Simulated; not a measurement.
**³⁹K NMR of the central transition in K₂HgC₄N₄**

Cell: a COD entry, its atoms then relaxed with PBE in this cell.

Space group Fd-3m:1 (No. 227); a = 12.7600 Å.

| site | Wyckoff | site symmetry | x | y | z |
| --- | --- | --- | --- | --- | --- |
| K | 16c | .-3m | 0.6250 | 0.6250 | 0.1250 |
| Hg | 8b | -43m | 0.0000 | 0.0000 | 0.5000 |
| C | 32e | .3m | 0.3487 | 0.3487 | 0.8487 |
| N | 32e | .3m | 0.4015 | 0.4015 | 0.9015 |

One atom of each set is listed; the run and its k-mesh use a cell of 22 atoms with edges of 9.02, 9.02, 9.02 Å.

The numbers come from a DFT calculation (PBE, plane waves and PAW, scalar-relativistic, 420 eV cutoff, Γ-centred 5×5×5 k-points, Fermi–Dirac smearing 0.05 eV).

³⁹K has I = 3/2 and Q = 60.30 mb (Pyykkö 2018); at 18.8 T its Larmor frequency is ν₀ = 37.4 MHz. Only the quadrupole interaction is simulated: positions count from each site's isotropic chemical shift, and J coupling is left out, as are shift anisotropy and dipolar coupling, which fast spinning averages.

Question: Simulate the second-order pattern (fast magic-angle spinning, Gaussian broadening 0.8 kHz) of site K (6 N at 2.89 Å).

Answer: The calculation gives C_Q = -3.12 MHz and η = 0.00, so ν_Q = 1.56 MHz and the centre of gravity lies at -174 ppm (-6.51 kHz).

```tsv
offset (kHz)	height
-16.83	0
-16.17	4
-15.51	6
-14.84	6
-14.18	6
-13.51	7
-12.85	7
-12.18	7
-11.52	8
-10.86	16
-10.19	70
-9.53	76
-8.86	55
-8.20	47
-7.54	44
-6.87	43
-6.21	43
-5.54	45
-4.88	48
-4.21	54
-3.55	66
-2.89	100
-2.22	78
-1.56	7
```

An axis of threefold or higher order runs through K, so V_zz lies along it and η is zero.

The database positions were far from equilibrium, so the relaxed structure may not be the compound's real one.

The run behind this (22 atoms in its input) took 1.9 min on 2 threads of Arm Neoverse V1, with a peak memory of 1.2 GiB. The command was `dft run input.yaml --threads 2 --pin off --max-ram 5120MiB --backend cpu --events-out ev --progress --plain --runs-dir out`. The host was shared, so the time is rough. The program was a development build.
